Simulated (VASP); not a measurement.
# Na2S (Fm-3m) in VASP: a series of runs

The runs below take Na2S through single point, with PBE.

All numbers are computed with VASP 6.6.1; they aren't measurements. Logs are shortened: lines on timing, memory, paths and dates and some standing lists are left out, and cuts for length are marked.

### 1 The undisturbed crystal

It takes space group Fm-3m (No. 225, cubic). Conventional cell: a = 6.526 Å, b = 6.526 Å, c = 6.526 Å, α = 90.00°, β = 90.00°, γ = 90.00°. Around Na (site symmetry -43m) lie 4 S at 2.83 Å. S (site symmetry m-3m) is surrounded by 8 Na at 2.83 Å.

### 2 Single point, PBE (atom 1 (Na) moved by [0.0, 0.0, 0.08] A)

INCAR

```
SYSTEM = Na2S
PREC = Accurate ; ENCUT = 520
EDIFF = 1E-6 ; ISMEAR = -1
SIGMA = 0.02 ; LREAL = .FALSE.
LASPH = .TRUE. ; NELM = 100
ALGO = Normal ; ISIF = 2
LWAVE = .FALSE. ; LCHARG = .FALSE.
GGA = PE ; NBANDS = 17
```

KPOINTS

```
Automatic mesh
0
G
  8 8 8
  0 0 0
```

POSCAR

```
Na2S
1.0
    0.0000000000      3.2630000000      3.2630000000
    3.2630000000      0.0000000000      3.2630000000
    3.2630000000      3.2630000000      0.0000000000
Na S
2 1
Direct
    0.2622586577      0.2622586577      0.2377413423
    0.7500000000      0.7500000000      0.7500000000
    0.0000000000      0.0000000000      0.0000000000
```

Potentials or basis: VASP PAW PBE potentials, release 64 (Na_pv, S).

Started as:

```console
$ cat potpaw_PBE.64/Na_pv/POTCAR potpaw_PBE.64/S/POTCAR > POTCAR
$ mpirun -np 1 vasp_std > vasp.out
```

OUTCAR:

```text
SYSTEM = Na2S
   PREC = Accurate
   ENCUT = 520
   EDIFF = 1E-6
   ISMEAR = -1
   LREAL = .FALSE.
   LASPH = .TRUE.
   NELM = 100
   ISIF = 2
   GGA = PE

 ion  position               nearest neighbor table
   1  0.262  0.262  0.238-   3 2.78   3 2.78
   2  0.750  0.750  0.750-
   3  0.000  0.000  0.000-   1 2.78   1 2.78

  LATTYP: Found a face centered cubic cell.
 ALAT       =     6.5260000000

  Lattice vectors:

 A1 = (   0.0000000000,   3.2630000000,   3.2630000000)
 A2 = (   3.2630000000,   0.0000000000,   3.2630000000)
 A3 = (   3.2630000000,   3.2630000000,   0.0000000000)

Analysis of symmetry for initial positions (statically):
=====================================================================
 Subroutine PRICEL returns:
 Original cell was already a primitive cell.

 Routine SETGRP: Setting up the symmetry group for a
 face centered cubic supercell.

 Subroutine GETGRP returns: Found  4 space group operations
 (whereof  4 operations were pure point group operations)
 out of a pool of 48 trial point group operations.

The static configuration has the point symmetry C_2v.

Analysis of symmetry for dynamics (positions and initial velocities):
=====================================================================
 Subroutine PRICEL returns:
 Original cell was already a primitive cell.

 Routine SETGRP: Setting up the symmetry group for a
 face centered cubic supercell.

 Subroutine GETGRP returns: Found  4 space group operations
 (whereof  4 operations were pure point group operations)
 out of a pool of 48 trial point group operations.

The dynamic configuration has the point symmetry C_2v.

 Subroutine INISYM returns: Found  4 space group operations
 (whereof  4 operations are pure point group operations),
 and found     1 'primitive' translations

----------------------------------------------------------------------------------------

                                     Primitive cell

  volume of cell :      69.4834

  direct lattice vectors                    reciprocal lattice vectors
     0.000000000  3.263000000  3.263000000    -0.153233221  0.153233221  0.153233221
     3.263000000  0.000000000  3.263000000     0.153233221 -0.153233221  0.153233221
     3.263000000  3.263000000  0.000000000     0.153233221  0.153233221 -0.153233221

  length of vectors
     4.614578854  4.614578854  4.614578854     0.265407724  0.265407724  0.265407724

  position of ions in fractional coordinates (direct lattice)
     0.262258658  0.262258658  0.237741342
     0.750000000  0.750000000  0.750000000
     0.000000000  0.000000000  0.000000000

  ion indices of the primitive-cell ions
   primitive index   ion index
                 1           1
                 2           2
                 3           3

----------------------------------------------------------------------------------------

 KPOINTS: Automatic mesh

Automatic generation of k-mesh.
 Grid dimensions read from file:
 generate k-points for:    8    8    8

 Generating k-lattice:

  Cartesian coordinates                     Fractional coordinates (reciprocal lattice)
    -0.019154153  0.019154153  0.019154153     0.125000000  0.000000000  0.000000000
     0.019154153 -0.019154153  0.019154153     0.000000000  0.125000000  0.000000000
     0.019154153  0.019154153 -0.019154153     0.000000000  0.000000000  0.125000000

  Length of vectors
     0.033175966  0.033175966  0.033175966

  Shift w.r.t. Gamma in fractional coordinates (k-lattice)
     0.000000000  0.000000000  0.000000000

 Subroutine IBZKPT returns following result:
 ===========================================

 Found     95 irreducible k-points:

 Following reciprocal coordinates:
            Coordinates               Weight
  0.000000  0.000000  0.000000      1.000000
  0.125000  0.000000  0.000000      4.000000
  0.000000  0.000000  0.125000      4.000000
  0.250000  0.000000  0.000000      4.000000
  0.000000  0.000000  0.250000      4.000000
  0.375000  0.000000  0.000000      4.000000
[... 16 lines left out ...]
  0.125000  0.125000 -0.375000      4.000000
 -0.375000  0.125000  0.000000      4.000000
 [... further k-points ...]
   k-points           NKPTS =     95   k-points in BZ     NKDIM =     95   number of bands    NBANDS=     17
   number of dos      NEDOS =    301   number of ions     NIONS =      3
   total plane-waves  NPLWV =  46656
   dimension x,y,z NGX =    36 NGY =   36 NGZ =   36
   dimension x,y,z NGXF=    72 NGYF=   72 NGZF=   72
   ions per type =               2   1
   NGX,Y,Z   is equivalent  to a cutoff of  12.97, 12.97, 12.97 a.u.
   NGXF,Y,Z  is equivalent  to a cutoff of  25.94, 25.94, 25.94 a.u.
 SYSTEM =  Na2S
   PREC   = accura    normal or accurate (medium, high low for compatibility)
   ISTART =      0    job   : 0-new  1-cont  2-samecut
   ICHARG =      2    charge: 1-file 2-atom 10-const
   ISPIN  =      1    spin polarized calculation?
   LNONCOLLINEAR =      F non collinear calculations
   LSORBIT =      F    spin-orbit coupling
   LASPH  =      T    aspherical Exc in radial PAW
   ENCUT  =  520.0 eV  38.22 Ry    6.18 a.u.   8.58  8.58  8.58*2*pi/ulx,y,z
   NELM   =    100;   NELMIN=  2; NELMDL= -5     # of ELM steps
   EDIFF  = 0.1E-05   stopping-criterion for ELM
   LREAL  =      F    real-space projection
   EDIFFG = 0.1E-04   stopping-criterion for IOM
   NSW    =      0    number of steps for IOM
   IBRION =     -1    ionic relax: 0-MD 1-quasi-New 2-CG
   NFREE  =      0    steps in history (QN), initial steepest desc. (CG)
   ISIF   =      2    stress and relaxation
   ISYM   =      2    0-nonsym 1-usesym 2-fastsym
   POTIM  = 0.5000    time-step for ionic-motion
   TEBEG  =    0.0;   TEEND  =   0.0 temperature during run
   PSTRESS=    0.0 pullay stress
   NELECT =      20.0000    total number of electrons
   NUPDOWN=      -1.0000    fix difference up-down
   EMIN   =  10.00;   EMAX   =-10.00  energy-range for DOS
   EFERMI =   0.00;   METHOD = LEGACY
   ISMEAR =    -1;   SIGMA  =   0.02  broadening in eV -4-tet -1-fermi 0-gaus
   EFERMI_NEDOS =   21; number of points for ismear=-14 and -15
   IALGO  =     38    algorithm
   IMIX   =      4    mixing-type and parameters
     AMIX     =   0.40;   BMIX     =  1.00
     AMIX_MAG =   1.60;   BMIX_MAG =  1.00
  volume/ion in A,a.u.               =      23.16       156.30
  Fermi-wavevector in a.u.,A,eV,Ry     =   1.080914  2.042631 15.896704  1.168375
  Thomas-Fermi vector in A             =   2.216917
   LORBIT       =      0    0 simple, 1 ext, 2 COOP (PROOUT), +10 PAW based schemes
   GGA     = PE    functional components
[... 5 lines left out ...]
 non-spin polarized calculation
  energy-cutoff  :      520.00
  volume of cell :       69.48
 maximum number of plane-waves:      1895
 NGX is ok and might be reduce to    36
   NGX = 17   NGY = 17   NGZ = 17

 number of electron      19.9999988 magnetization

 Free energy of the ion-electron system (eV)
  ---------------------------------------------------
  ext. energy  EPLUGINS =         0.00000000
  ---------------------------------------------------
  free energy    TOTEN  =        -9.96637145 eV

  energy without entropy =       -9.96637145  energy(sigma->0) =       -9.96637145

 E-fermi :   0.7512     XC(G=0):  -7.8478

 val. band max:        0.2454079589   @ k =   0.0000   0.0000   0.0000
 cond. band min:       2.7253616756   @ k =   0.0000   0.0000   0.0000
 fundamental gap:      2.4799537168
 Fermi energy:         0.7511609002

 k-point     1 :       0.0000    0.0000    0.0000
  band No.  band energies     occupation
      1     -22.0135      2.00000
      2     -22.0125      2.00000
      3     -22.0077      2.00000
      4     -21.9587      2.00000
      5     -21.9557      2.00000
      6     -21.9533      2.00000
[... 9 lines left out ...]
     16       9.5971      0.00000
     17      11.4358      0.00000

 k-point     2 :       0.1250    0.0000    0.0000
  band No.  band energies     occupation
      1     -22.0116      2.00000
      2     -22.0109      2.00000
      3     -22.0062      2.00000
      4     -21.9609      2.00000
      5     -21.9583      2.00000
      6     -21.9560      2.00000
[... 9 lines left out ...]
     16       9.2061      0.00000
     17      11.0528      0.00000

 k-point     3 :       0.0000    0.0000    0.1250
  band No.  band energies     occupation
      1     -22.0121      2.00000
      2     -22.0108      2.00000
      3     -22.0058      2.00000
      4     -21.9616      2.00000
      5     -21.9581      2.00000
      6     -21.9555      2.00000
[... 9 lines left out ...]
     16       9.2352      0.00000
     17      11.0156      0.00000

 k-point     4 :       0.2500    0.0000    0.0000
  band No.  band energies     occupation
      1     -22.0064      2.00000
      2     -22.0060      2.00000
      3     -22.0019      2.00000
      4     -21.9671      2.00000
      5     -21.9660      2.00000
      6     -21.9624      2.00000
[... 9 lines left out ...]
     16       9.3768      0.00000
     17      10.5861      0.00000
[... 343 lines left out ...]
      1     -22.0072      2.00000
      2     -22.0034      2.00000
      3     -21.9987      2.00000
      4     -21.9733      2.00000
      5     -21.9699      2.00000
      6     -21.9657      2.00000
[... 9 lines left out ...]
     16      11.6677      0.00000
     17      11.9853      0.00000

 k-point    23 :       0.1250    0.1250   -0.3750
  band No.  band energies     occupation
      1     -22.0082      2.00000
      2     -22.0043      2.00000
      3     -21.9962      2.00000
      4     -21.9756      2.00000
      5     -21.9671      2.00000
      6     -21.9670      2.00000
[... 9 lines left out ...]
     16      11.6712      0.00000
     17      11.9999      0.00000

 k-point    24 :      -0.3750    0.1250    0.0000
  band No.  band energies     occupation
      1     -22.0148      2.00000
      2     -21.9912      2.00000
      3     -21.9905      2.00000
      4     -21.9828      2.00000
      5     -21.9799      2.00000
      6     -21.9588      2.00000
[... 9 lines left out ...]
     16      11.1933      0.00000
     17      11.7783      0.00000

 [... further k-points ...]

------------------------ aborting loop because EDIFF is reached ----------------------------------------

  FORCE on cell =-STRESS in cart. coord.  units (eV):
  Direction    XX          YY          ZZ          XY          YZ          ZX
  --------------------------------------------------------------------------------------
  -------------------------------------------------------------------------------------
  Total        0.2679451      0.2679451      0.2707480     -0.1174104      0.0000000      0.0000000
  in kB        6.1783870      6.1783870      6.2430194     -2.7072982      0.0000000      0.0000000
  external PRESSURE =       6.1999311 kB  Pullay stress =       0.0000000 kB

 VOLUME and BASIS-vectors are now :
 -----------------------------------------------------------------------------
  energy-cutoff  :      520.00
  volume of cell :       69.48
      direct lattice vectors                 reciprocal lattice vectors
     0.000000000  3.263000000  3.263000000    -0.153233221  0.153233221  0.153233221
     3.263000000  0.000000000  3.263000000     0.153233221 -0.153233221  0.153233221
     3.263000000  3.263000000  0.000000000     0.153233221  0.153233221 -0.153233221

 POSITION                                       TOTAL-FORCE (eV/Angst)
 -----------------------------------------------------------------------------------
      1.63150      1.63150      1.71150         0.000000      0.000000     -0.179896
      4.89450      4.89450      4.89450        -0.000000     -0.000000      0.062115
      0.00000      0.00000      0.00000         0.000000      0.000000      0.117781
 -----------------------------------------------------------------------------------
    total drift:                               -0.000000     -0.000000     -0.000463

  FREE ENERGIE OF THE ION-ELECTRON SYSTEM (eV)
  ---------------------------------------------------
  free  energy   TOTEN  =        -9.9663714455 eV

  energy  without entropy=       -9.9663714455  energy(sigma->0) =       -9.96637145
```

Run time: 1.9 min. Hardware: 1 thread of Intel Xeon Platinum 8259CL at 2.50GHz (Skylake/Cascade Lake), shared host; peak memory 0.25 GiB.

What came out:

| Item | Value |
| --- | --- |
| Free energy | -9.9664 eV |
| Pressure | 0.6 GPa |
| Largest force | 0.180 eV/Å |
| Band gap on the k mesh | 2.48 eV, direct |

Forces on the atoms (eV/Å):
```
Na   0.000  0.000 -0.180
Na   0.000  0.000  0.062
S    0.000  0.000  0.118
```

Levels at points of the mesh, in eV from the valence-band top:
| k point | band 8 | band 9 | band 10 | band 11 | band 12 | band 13 |
| --- | --- | --- | --- | --- | --- | --- |
| (0.00, 0.00, 0.00) | -0.06 | -0.03 | 0.00 | 2.48 | 7.73 | 7.74 |
| (0.50, 0.00, 0.00) | -1.69 | -0.16 | -0.13 | 4.79 | 6.44 | 7.13 |
| (0.00, 0.00, 0.50) | -1.67 | -0.18 | -0.15 | 4.79 | 6.46 | 7.12 |
| (0.50, 0.50, 0.00) | -1.51 | -0.51 | -0.46 | 3.82 | 6.00 | 8.48 |
| (0.00, 0.50, 0.50) | -1.51 | -0.49 | -0.49 | 3.82 | 5.99 | 8.48 |

### 3 Single point, PBE (z stretched by -2 % at fixed volume)

INCAR

```
ALGO = Normal
EDIFF = 1E-6
ENCUT = 520
GGA = PE
ISIF = 2
ISMEAR = -1
LASPH = True
LCHARG = False
LREAL = False
LWAVE = False
NBANDS = 17
NELM = 100
PREC = Accurate
SIGMA = 0.02
```

KPOINTS

```
k-points
0
Gamma
  8 8 8
```

POSCAR

```
Na2S
1.0
    0.0000000000      3.2961277530      3.1977400000
    3.2961277530      0.0000000000      3.1977400000
    3.2961277530      3.2961277530      0.0000000000
Na S
2 1
Direct
    0.2500000000      0.2500000000      0.2500000000
    0.7500000000      0.7500000000      0.7500000000
    0.0000000000      0.0000000000      0.0000000000
```

Potentials or basis: VASP PAW PBE potentials, release 64 (Na_pv, S).

Started as:

```console
$ cat potpaw_PBE.64/Na_pv/POTCAR potpaw_PBE.64/S/POTCAR > POTCAR
$ mpirun -np 1 vasp_std > vasp.out
```

Run time: 61 s. Hardware: 1 thread of Intel Xeon Platinum 8259CL at 2.50GHz (Skylake/Cascade Lake), shared host; peak memory 0.22 GiB.

It converged, with:

```
Free energy            : -9.9685 eV
Pressure               : 0.6 GPa
Band gap on the k mesh : 2.47 eV, direct
```

Stress tensor (GPa, compression positive):
```
0.20 0.00 0.00
0.00 0.20 0.00
0.00 0.00 1.35
```

Levels at points of the mesh, in eV from the valence-band top:
```csv
k point,band 6,band 7,band 8,band 9,band 10,band 11,band 12,band 13,band 14,band 15
"(0.00, 0.00, 0.00)",-22.21,-10.19,-0.05,-0.05,0.00,2.47,7.73,7.74,7.74,9.15
"(0.50, 0.00, 0.00)",-22.24,-9.94,-1.69,-0.21,-0.12,4.78,6.44,7.02,7.26,11.17
"(0.50, 0.50, 0.00)",-22.20,-9.85,-1.45,-0.55,-0.55,3.81,5.87,8.68,9.69,9.69
"(0.50, 0.00, 0.50)",-22.20,-9.86,-1.54,-0.47,-0.46,3.82,6.05,8.37,9.61,10.04
```

A k mesh can miss the band edges.
